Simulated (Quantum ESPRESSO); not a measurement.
**AlPt under changes of volume**

One of the cells (14.774 Å³/atom); the others are scaled copies at fixed shape and fractional positions:

```xyz
2
Lattice="3.0915 0.0000 0.0000 0.0000 3.0915 0.0000 0.0000 0.0000 3.0915" Properties=species:S:1:pos:R:3 pbc="T T T"
Pt    1.5458    1.5458    1.5458
Al    0.0000    0.0000    0.0000
```

Measurements of this composition are mostly on another form, of space group No. 198.

```yaml
Program: Quantum ESPRESSO 7.5
Functional: PBE
Potentials_or_basis: SSSP 1.3 efficiency PBE
Cutoff: 748 eV
Density_cutoff: 5987 eV
k_mesh: 9 × 9 × 9
Occupations: fermi-dirac, width 0.05 eV
Spin: no spin polarisation
```

```tsv
volume (Å³/atom)	energy over the lowest point (meV/atom)	pressure (GPa)
13.888	31.66	12.6
14.183	12.86	7.7
14.478	2.61	3.3
14.774	0.00	-0.6
15.069	4.18	-4.1
15.365	14.42	-7.1
15.660	?	?
```

Task: What does the run at 15.660 Å³/atom give?

Result: Energy over the lowest point 30.02 meV/atom; pressure -9.9 GPa.

Worked out: A Birch-Murnaghan fit of order 3 (a polynomial in V^(-2/3)) to the other rows has its minimum at 14.73 Å³/atom with B0 = V·E''(V) = 186 GPa and B' = 4.9. It gives 30.00 meV/atom at 15.660 Å³/atom, against the run's 30.02, and -dE/dV = -9.8 GPa, against -9.9.

Energies are extrapolated to zero smearing.

Run times: 7 timed runs behind this (PBE single point; inputs of 2 atoms) needed 20 to 21 s of wall time each (median 20 s), on one thread of Arm Neoverse V1. Launch command: `OMP_NUM_THREADS=1 pw.x -in pw.in > pw.out`. The hosts were shared, so the times are rough.
